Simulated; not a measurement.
# TiS3 (P2_1/m): relaxation of cell and atoms with PBEsol

Aim: the relaxation of cell and atoms of TiS3 with PBEsol.

All numbers are computed with an electronic-structure code; they aren't measurements. Logs are shortened: lines on timing, memory, paths and dates and some standing lists are left out, and cuts for length are marked.

### 1 Starting point

Symmetry: P2_1/m, No. 11, monoclinic system. The conventional cell has a = 4.948 Å, b = 3.379 Å, c = 8.748 Å, α = 90.00°, β = 97.62°, γ = 90.00°. Ti (site symmetry m) has 8 S at 2.44 to 2.64 Å as nearest neighbours. S (site symmetry m) has 1 S at 2.12 Å as nearest neighbours. Around S (site symmetry m) lie 4 Ti at 2.44 to 2.64 Å. Around S (site symmetry m) lie 1 S at 2.12 Å.

### 2 Relaxation of cell and atoms, PBEsol, target pressure 5 GPa, at which the enthalpy is minimised

File input.yaml:

```yaml
crystal:
  lattice:
    - [4.9476, 0.0, 0.0]
    - [0.0, 3.3787, 0.0]
    - [-1.159538379, 0.0, 8.6707107643]
  atoms:
    - { symbol: Ti, position: [0.7128, 0.75, 0.849] }
    - { symbol: Ti, position: [0.2872, 0.25, 0.151] }
    - { symbol: S, position: [0.1117, 0.75, 0.327] }
    - { symbol: S, position: [0.8883, 0.25, 0.673] }
    - { symbol: S, position: [0.2399, 0.75, 0.9486] }
    - { symbol: S, position: [0.7601, 0.25, 0.0514] }
    - { symbol: S, position: [0.5386, 0.75, 0.3236] }
    - { symbol: S, position: [0.4614, 0.25, 0.6764] }
hamiltonian:
  xc: pbesol
  pseudopotentials: { kind: paw }
kpoints:
  mp_grid: { grid: [5, 6, 3] }
scf:
  occupations: { method: fermi_dirac, width: 0.05 }
output:
  forces: true
  stress: true
  eigenvalues: true
  write_density: true
  write_potential: true
  elf: true
  volumetric_format: npy
relax:
  f_tol: 0.01
  max_steps: 40
  cell: { stress_tol: 0.05, p_target: 5.0 }
```

Potentials or basis: built-in PAW.

The run is started by

```console
$ dft run input.yaml --threads 4 --pin off --max-ram 11264MiB --backend cpu --events-out ev --progress --plain --runs-dir out
```

Standard output:

```text
Warning: RAYON_NUM_THREADS=4 ignored (pool sized by the plan → 4); use --threads N
Engine: dft, aarch64-unknown-linux-gnu
Pseudopotentials: kind: paw
Pseudopotential: Ti, paw, valence charge 12, recommended cutoff 420 eV (normal), Ti.paw
Pseudopotential: S, paw, valence charge 6, recommended cutoff 420 eV (normal), S.paw
Functional definition: PBEsol
  exchange = pbesol_x
  correlation = pbesol_c
Crystal: 8 atoms, lattice volume = 144.944 Å³
Basis set: ecut = 420 eV, 2841 PW (Γ), exchange–correlation on 72×48×120 points (8 copies of the dense FFT grid, shifted against one another)
Bands: 38, of which v1, the nominal top of the filled ones, is band 30 counted from 1 (29 counted from 0)
Symmetry: 4 space group operations
Space group: P21/m (ITA 11), of the structure as read, at distance tolerance 5.3e-5 Å
k-points: 32 of 90
Non-local potential: Ti, projectors of the file, l = 0: 3, l = 1: 2, l = 2: 3, l = 3: 1
Non-local potential: S, projectors of the file, l = 0: 2, l = 1: 2, l = 2: 2
PAW form: soft (Blöchl's): semilocal exchange-correlation on the pseudo side does not see the compensation charge
PAW frozen core: Ti, regenerated for the run's functional, and the local potential with it (the file was generated under x = pbe(κ = 0.804, μ = 0.2195149727645171), c = pbe(β = 0.06672455060314922))
PAW frozen core: S, regenerated for the run's functional, and the local potential with it (the file was generated under x = pbe(κ = 0.804, μ = 0.2195149727645171), c = pbe(β = 0.06672455060314922))
PAW one-centre angular grid: Ti, 590 points (default); XC on 64 Gauss nodes
PAW one-centre angular grid: S, 110 points (default); XC on 64 Gauss nodes
Initial density: superposition of atomic densities (neutral atoms: chi_scale 0, normalization atom), corrected by the library's trained network
Initial wavefunctions: pseudopotential atomic-orbital guess
Functional: x = pbesol(κ = 0.804, μ = 0.12345679012345678), c = pbesol(β = 0.046)
SCF iter   1: F=—  HF=-10265.602046 eV  |F-HF|=—  |Δ(HF+E_count)|=         —  Δρ=7.05e-3  dr2=2.04e-1  ethr=1.77e-3  ⟨swp⟩=6.0  Hψ=5202  notcnv=0  defer=2
preconditioner: auto → Resta (q_TF=auto, 2.355 Å⁻¹)  ε∞=8.1  [insulator: Δε(μ)=0.256 eV  Ē_g=7.700 eV  σ=0.050 eV  W_gap=0.84  n_scr=30 (ndim 8)  ℏωp=20.5 eV  f_vac=0.002  D(μ)=0.21/eV (n_scr^D=0)  ε∞_Penn≈8.1]
SCF iter   2: F=—  HF=-10265.586166 eV  |F-HF|=—  |Δ(HF+E_count)|=   1.59e-2  Δρ=3.61e-3  dr2=5.62e-2  ethr=3.40e-4  ⟨swp⟩=2.0  Hψ=1634  notcnv=0  defer=44
SCF iter   3: F=—  HF=-10265.580943 eV  |F-HF|=—  |Δ(HF+E_count)|=   5.22e-3  Δρ=6.04e-4  dr2=8.37e-4  ethr=9.36e-5  ⟨swp⟩=2.2  Hψ=1614  notcnv=0  defer=53
SCF iter   4: F=—  HF=-10265.580873 eV  |F-HF|=—  |Δ(HF+E_count)|=   7.01e-5  Δρ=1.52e-4  dr2=2.62e-5  ethr=1.39e-6  ⟨swp⟩=2.1  Hψ=1853  notcnv=0  defer=53
SCF iter   5: F=—  HF=-10265.580864 eV  |F-HF|=—  |Δ(HF+E_count)|=   9.56e-6  Δρ=4.36e-5  dr2=3.02e-6  ethr=4.36e-8  ⟨swp⟩=2.5  Hψ=2205  notcnv=0  defer=53
SCF iter   6: F=—  HF=-10265.580864 eV  |F-HF|=—  |Δ(HF+E_count)|=   9.06e-7  Δρ=1.10e-5  dr2=2.69e-7  ethr=5.04e-9  ⟨swp⟩=2.2  Hψ=1752  notcnv=0  defer=53
SCF iter   7: F=-10265.580865 eV  HF=-10265.580865 eV  |F-HF|=3.02e-9  |Δ(HF+E_count)|=   2.16e-8  Δρ=3.29e-6  dr2=1.97e-8  ethr=1.67e-10  ⟨swp⟩=12.1  Hψ=8237  notcnv=0
SCF 1 converged in 7 iterations: F = -10265.580865 eV  dr2 = 1.97e-8
relax step   1: F+E_penalty+E_count = -10265.58086452 eV  Δ(F+E_penalty+E_count) = +0.000e0 eV  max|allowed force component| = 1.072e0 eV/Å  Δτ_max = 0.0000 Å  P = -2.725 GPa  Ω = 144.944 Å³  (7 SCF iters, dr2 threshold 1.00e-7 eV, accepted)
Crystal: 8 atoms, lattice volume = 128.765 Å³
Basis set: ecut = 420 eV, 2521 PW (Γ), exchange–correlation on 72×48×120 points (8 copies of the dense FFT grid, shifted against one another)
Initial density: handed on by an earlier stage of this run
Initial wavefunctions: those handed on with the density
SCF iter   1: F=—  HF=-10265.674179 eV  |F-HF|=—  |Δ(HF+E_count)|=         —  Δρ=2.25e-2  dr2=2.11e0  ethr=3.10e-3  ⟨swp⟩=8.4  Hψ=4918  notcnv=0
preconditioner: auto → Kerker (q_TF=auto, 2.402 Å⁻¹)  [metal: Δε(μ)=0.029 eV  Ē_g=7.994 eV  σ=0.050 eV  W_gap=0.14  n_scr=26 (ndim 8)  ℏωp=21.7 eV  f_vac=0.000  D(μ)=1.24/eV (n_scr^D=2)]
SCF iter   2: F=—  HF=-10265.501835 eV  |F-HF|=—  |Δ(HF+E_count)|=   1.72e-1  Δρ=1.10e-2  dr2=6.97e-1  ethr=3.10e-3  ⟨swp⟩=2.0  Hψ=1644  notcnv=0  defer=53
preconditioner: auto → Resta (q_TF=auto, 2.402 Å⁻¹)  ε∞=8.2  [insulator: Δε(μ)=0.121 eV  Ē_g=8.083 eV  σ=0.050 eV  W_gap=0.52  n_scr=26 (ndim 8)  ℏωp=21.7 eV  f_vac=0.000  D(μ)=1.03/eV (n_scr^D=2)  ε∞_Penn≈8.2]
SCF iter   3: F=—  HF=-10265.409584 eV  |F-HF|=—  |Δ(HF+E_count)|=   9.23e-2  Δρ=2.25e-3  dr2=1.91e-2  ethr=1.16e-3  ⟨swp⟩=2.1  Hψ=1763  notcnv=0  defer=53
SCF iter   4: F=—  HF=-10265.407086 eV  |F-HF|=—  |Δ(HF+E_count)|=   2.50e-3  Δρ=6.79e-4  dr2=1.20e-3  ethr=3.18e-5  ⟨swp⟩=2.3  Hψ=1704  notcnv=0  defer=53
SCF iter   5: F=—  HF=-10265.407016 eV  |F-HF|=—  |Δ(HF+E_count)|=   6.95e-5  Δρ=1.72e-4  dr2=4.78e-5  ethr=1.99e-6  ⟨swp⟩=2.0  Hψ=1686  notcnv=0  defer=53
SCF iter   6: F=—  HF=-10265.407046 eV  |F-HF|=—  |Δ(HF+E_count)|=   3.04e-5  Δρ=3.96e-5  dr2=1.99e-6  ethr=7.97e-8  ⟨swp⟩=2.2  Hψ=1894  notcnv=0  defer=53
SCF iter   7: F=-10265.407047 eV  HF=-10265.407047 eV  |F-HF|=6.02e-8  |Δ(HF+E_count)|=   4.81e-7  Δρ=1.14e-5  dr2=1.90e-7  ethr=1.33e-9  ⟨swp⟩=13.7  Hψ=9037  notcnv=0
SCF 2 converged in 7 iterations: F = -10265.407047 eV  dr2 = 1.90e-7
[... 49 lines left out ...]
relax step   6: F+E_penalty+E_count = -10265.50187616 eV  Δ(F+E_penalty+E_count) = +1.363e-3 eV  max|allowed force component| = 4.559e-3 eV/Å  Δτ_max = 0.0074 Å  P = +5.014 GPa  Ω = 130.598 Å³  energy of the carried Pulay correction = +8.709e-4 eV  (6 SCF iters, dr2 threshold 2.59e-8 eV, accepted)
Basis set: ecut = 420 eV, 2547 PW (Γ), exchange–correlation on 64×48×120 points (8 copies of the dense FFT grid, shifted against one another)
Initial wavefunctions: pseudopotential atomic-orbital guess (no wavefunctions were taken with the density)
iter 1 solved again at ethr=1.21e-7 eV; its pass at ethr=3.10e-3 eV (dr2=7.28e-5 eV) is discarded
SCF iter   1: F=—  HF=-10265.500989 eV  |F-HF|=—  |Δ(HF+E_count)|=         —  Δρ=6.05e-5  dr2=5.62e-7  ethr=1.21e-7  ⟨swp⟩=3.1  Hψ=8395  notcnv=0
preconditioner: auto → Kerker (q_TF=auto, 2.397 Å⁻¹)  [metal: Δε(μ)=0.055 eV  Ē_g=8.164 eV  σ=0.050 eV  W_gap=0.27  n_scr=30 (ndim 8)  ℏωp=21.6 eV  f_vac=0.000  D(μ)=0.79/eV (n_scr^D=2)]
SCF iter   2: F=—  HF=-10265.500988 eV  |F-HF|=—  |Δ(HF+E_count)|=   4.06e-7  Δρ=3.18e-5  dr2=1.54e-7  ethr=9.37e-10  ⟨swp⟩=2.2  Hψ=2009  notcnv=0
SCF iter   3: F=—  HF=-10265.500989 eV  |F-HF|=—  |Δ(HF+E_count)|=   3.17e-7  Δρ=1.74e-6  dr2=2.02e-9  ethr=2.56e-10  ⟨swp⟩=3.0  Hψ=2220  notcnv=0
SCF iter   4: F=—  HF=-10265.500989 eV  |F-HF|=—  |Δ(HF+E_count)|=  5.37e-10  Δρ=4.35e-7  dr2=6.00e-10  ethr=3.37e-12  ⟨swp⟩=2.0  Hψ=1925  notcnv=0
SCF iter   5: F=—  HF=-10265.500989 eV  |F-HF|=—  |Δ(HF+E_count)|=  5.46e-11  Δρ=1.49e-7  dr2=1.59e-10  ethr=1.00e-12  ⟨swp⟩=2.0  Hψ=1392  notcnv=0
SCF iter   6: F=-10265.500989 eV  HF=-10265.500989 eV  |F-HF|=2.55e-11  |Δ(HF+E_count)|=  1.82e-11  Δρ=6.09e-8  dr2=3.34e-11  ethr=1.00e-12  ⟨swp⟩=5.2  Hψ=4968  notcnv=0
SCF 7 converged in 6 iterations: F = -10265.500989 eV  dr2 = 3.34e-11
relax step   7: F+E_penalty+E_count = -10265.50098866 eV  Δ(F+E_penalty+E_count) = +8.875e-4 eV  max|allowed force component| = 4.695e-3 eV/Å  Δτ_max = 0.0000 Å  P = +5.018 GPa  Ω = 130.598 Å³  stress off target by 3.44e-2 GPa  SCF on the basis re-selected at this cell (its energy is not comparable with the rows above)  (6 SCF iters)
basis re-selected at this cell: Δ(F+E_penalty+E_count) = +8.875e-4 eV, ΔP = +0.004 GPa vs the last step (what re-selecting the basis moved, of the pressure what is left beyond the Pulay correction that the steps carried, after the strain that the cell walked since its last selection, with what the two solves' SCF thresholds leave and, on support functions, any second-order correction that the steps lacked; it is no measure of the basis error at this ecutwfc). The dense FFT grid was sized anew with the basis: this SCF ran on 32×24×60 points, the steps before it on 36×24×60, so part of this shift can come from that change (see relax.cell in the input reference). This SCF's stress stands 3.44e-2 GPa from its target on what of the cell is left free (relax.cell.stress_tol is 5.00e-2 GPa) and its largest allowed force component is 4.70e-3 eV/Å (relax.f_tol is 1.00e-2 eV/Å): within both
SCF converged after 6 iterations
Free energy (F): -10265.500989 eV
Harris-Foulkes:  -10265.500989 eV  (|F-HF|=2.55e-11)
Internal energy: -10265.494482 eV  (E = F + TS)
E sigma→0 (E₀):  -10265.497735 eV
Entropy (-TS):   -0.006507 eV (-0.813 meV/atom)
Fermi energy:    9.847235 eV
--- Per-component energies (eV) ---
  E_band       = -306.561411
  E_kinetic    = 1196.861054
  E_local      = -3131.570992  (includes V_loc(G=0)·N_el)
  E_nonlocal   = 189.135535
  E_hartree    = 1292.206710
  E_xc         = -776.960345
  E_vxc        = -776.347259  (∫ρ·V_xc dr)
  E_paw        = -5548.859072  (= ΣΔE_a)
  E_vpaw       = -369.053662  (= ΣTr[D̂ρ^β])
  E_aug_tail   = 0.000253  (compensation charges beyond the density's cutoff)
  E_ewald      = -3486.958088
  E_core_change = 0.650464  (= ΣΔE_core)
  E_smearing   = -0.006507  (= −TS)
  E_closure    = -0.000000  (closes the sum)
  Σ components = -10265.500989   (vs F -10265.500989, Δ=0.00e0)
--- Forces (eV/Å), atoms counted from 1 ---
  atom   1  Ti     0.00126773    -0.00000000     0.00175702
  atom   2  Ti    -0.00126773     0.00000000    -0.00175702
  atom   3  S     -0.00402308    -0.00000000     0.00170705
  atom   4  S      0.00402308     0.00000000    -0.00170705
  atom   5  S      0.00062769    -0.00000000    -0.00120431
  atom   6  S     -0.00062769     0.00000000     0.00120431
  atom   7  S      0.00469540    -0.00000000     0.00130980
  atom   8  S     -0.00469540     0.00000000    -0.00130980
  max |Σ_I F_I| component: 0.00e0 eV/Å
--- Stress (GPa, compression-positive) ---
        5.027156      -0.000000       0.011274
       -0.000000       5.009972       0.000000
        0.011274       0.000000       5.016946
  P = ⅓ Tr σ = 5.0180 GPa (50.180 kbar)
--- Band table (eV; the first three rows and the last of 32) ---
  k-point 0: bands = ["-47.0285", "-47.0265", "-23.5228", "-23.5005", "-23.4475", "-23.4425", "-23.2782", "-23.2641", "-6.6548", "-5.9979", "-4.0366", "-2.0242", "-0.8776", "-0.8623", "2.2904", "2.8352", "4.0309", "4.2154", "4.3317", "5.9551", "6.2617", "6.6946", "7.3060", "8.1312", "8.7065", "8.7900", "9.0398", "9.1816", "9.5641", "9.8726", "9.9649", "10.2880", "12.1017", "12.3426", "12.5280", "12.5506", "12.6379", "12.8229"]
  k-point 1: bands = ["-47.0285", "-47.0265", "-23.5227", "-23.5006", "-23.4475", "-23.4425", "-23.2782", "-23.2641", "-6.5736", "-6.1301", "-3.9579", "-2.0204", "-0.8756", "-0.8698", "2.4264", "2.7572", "3.1713", "4.1314", "5.5987", "5.9297", "6.2677", "6.7423", "7.3762", "7.9871", "8.3716", "8.6957", "9.0400", "9.1825", "9.5220", "9.7425", "9.8052", "10.4724", "12.0942", "12.3501", "12.4114", "12.5380", "12.6452", "12.8121"]
  k-point 2: bands = ["-47.0258", "-47.0241", "-23.5145", "-23.4995", "-23.4793", "-23.4791", "-23.2734", "-23.2613", "-6.4694", "-5.8969", "-3.8621", "-1.9822", "-0.7510", "-0.7401", "2.4477", "2.8069", "4.0959", "4.3667", "4.4083", "5.3588", "5.9230", "6.5967", "6.5978", "8.0485", "8.3552", "8.4835", "8.5398", "8.5777", "8.7334", "9.0789", "10.6425", "10.9360", "12.0281", "12.0500", "12.2685", "12.4184", "12.7241", "12.8283"]
  k-point 31: bands = ["-47.0173", "-47.0173", "-23.5891", "-23.5891", "-23.4839", "-23.4839", "-23.2590", "-23.2590", "-5.3927", "-5.3927", "-2.4486", "-2.4486", "-1.8749", "-1.8749", "3.4181", "3.4181", "4.4026", "4.4026", "5.4043", "5.4043", "5.8749", "5.8749", "6.3014", "6.3014", "7.3181", "7.3181", "7.6511", "7.6511", "8.2436", "8.2436", "10.8692", "10.8692", "11.7343", "11.7343", "11.8543", "11.8543", "12.7717", "12.7717"]
--- Relaxed structure (6 steps of the walk, 6 accepted, 1 SCFs on fresh bases) ---
  F+E_penalty+E_count = -10265.50098866 eV   max|allowed force component| = 4.695e-3 eV/Å   (the final SCF, on the basis selected at the relaxed cell)
  cell:  # Å, volume = 130.5983 Å³
    - [4.75920134060429, -9.3459940066114e-19, 0.008418123025116422]
    - [-6.382349007627524e-19, 3.311970684652202, 2.4073722695408042e-17]
    - [-1.100631720003607, 6.19990956208303e-17, 8.283519069254055]
  atoms:
    - { symbol: Ti, position: [0.713384885990415, 0.7499999999999999, 0.8387612701371777] }
    - { symbol: Ti, position: [0.28661511400958506, 0.24999999999999994, 0.16123872986282217] }
    - { symbol: S, position: [0.12170779546865615, 0.7499999999999999, 0.344459671740536] }
    - { symbol: S, position: [0.8782922045313438, 0.24999999999999994, 0.6555403282594638] }
    - { symbol: S, position: [0.2367049178541357, 0.7499999999999999, 0.9462670203825437] }
    - { symbol: S, position: [0.7632950821458644, 0.24999999999999994, 0.053732979617456524] }
    - { symbol: S, position: [0.5503340646166502, 0.7499999999999999, 0.33109936437125714] }
    - { symbol: S, position: [0.44966593538334965, 0.24999999999999994, 0.668900635628743] }
```

Run time: 24 s. Hardware: 4 threads of Arm Neoverse V1, shared host; peak memory 0.56 GiB.

What came out:

* Free energy: -10265.5010 eV
* Relaxed volume: 16.32 Å³/atom
* Relaxed cell: a = 4.759 Å, b = 3.312 Å, c = 8.356 Å, α = 90.00°, β = 97.47°, γ = 90.00°
* Space group after relaxing (to 0.05 Å): P2_1/m (No. 11)
* Energy change on relaxing (the enthalpy is what falls): +10.0 meV/atom
* Ionic steps: 7
* Pressure after relaxing: 5.0 GPa
* Largest force after relaxing: 0.005 eV/Å
* Band gap on the k mesh: none (metal or under the smearing width)

Forces on the atoms (eV/Å):
```
Ti   0.001  0.000  0.002
Ti  -0.001  0.000 -0.002
S   -0.004  0.000  0.002
S    0.004  0.000 -0.002
S    0.001  0.000 -0.001
S   -0.001  0.000  0.001
S    0.005  0.000  0.001
S   -0.005  0.000 -0.001
```

Step by step:
| step | energy change (eV) | largest force (eV/Å) | volume (Å³) |
| --- | --- | --- | --- |
| 1 | 0.0000 | 1.1217 | 144.94 |
| 2 | 0.1738 | 0.4070 | 128.76 |
| 3 | 0.0742 | 0.1933 | 131.28 |
| 4 | 0.0718 | 0.0748 | 130.88 |
| 5 | 0.0776 | 0.0209 | 130.64 |
| 6 | 0.0790 | 0.0047 | 130.60 |
| 7 | 0.0799 | 0.0049 | 130.60 |

Final structure:
```xyz
8
Lattice="4.7592 0.0000 0.0084 0.0000 3.3120 0.0000 -1.1006 0.0000 8.2835" Properties=species:S:1:pos:R:3 pbc="T T T"
Ti    2.4720    2.4840    6.9539
Ti    1.1866    0.8280    1.3380
S     0.2001    2.4840    2.8544
S     3.4585    0.8280    5.4376
S     0.0850    2.4840    7.8404
S     3.5735    0.8280    0.4515
S     2.2547    2.4840    2.7473
S     1.4038    0.8280    5.5446
```

Caveat: the plane-wave basis is chosen anew once the cell has moved, so the energies of steps on either side of that aren't comparable; this functional lacks dispersion, which binds the layers, so the pressure and a relaxed spacing across them are unreliable; the PAW data sets come from PBE, with cores solved anew for the run's functional, which leaves a small shift of forces and pressure.
